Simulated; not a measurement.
EuNi2As2, 5 atoms in the cell. It takes space group I4/mmm (No. 139, tetragonal). Conventional cell: a = 4.087 Å, b = 4.087 Å, c = 10.127 Å, α = 90.00°, β = 90.00°, γ = 90.00°. Eu (site symmetry 4/mmm) is surrounded by 8 As at 3.20 Å and 8 Ni at 3.25 Å. Around As (site symmetry 4mm) lie 4 Ni at 2.35 Å. Ni (site symmetry -4m2) has 4 As at 2.35 Å as nearest neighbours. The cell is a database's computed one.

```yaml
Program: an electronic-structure code
Task: single point
Functional: PBE
Potentials_or_basis: built-in PAW
Cutoff: "420 eV (not typed: the program's choice for these potentials)"
k_mesh: 9 × 9 × 9
Occupations: fermi-dirac, width 0.05 eV
Spin: collinear spin, ferrimagnetic start
Starting_moments: "[7.0, 0.0, 0.0, -0.5, 1.0] μB"
```

Potentials or basis: built-in PAW.

Run with:

```sh
$ dft run input.yaml --threads 2 --pin off --max-ram 5632MiB --backend cpu --events-out ev --progress --plain --runs-dir out
```

Hardware: 2 threads of Arm Neoverse V2, on a shared host.

Task: Estimate the wall time of this run.

Result: Wall time 70 s on 2 threads of Arm Neoverse V2, on a shared host, peak memory 0.74 GiB. Counts: scf iterations 18, plane waves 1677, k points 75, bands 55.
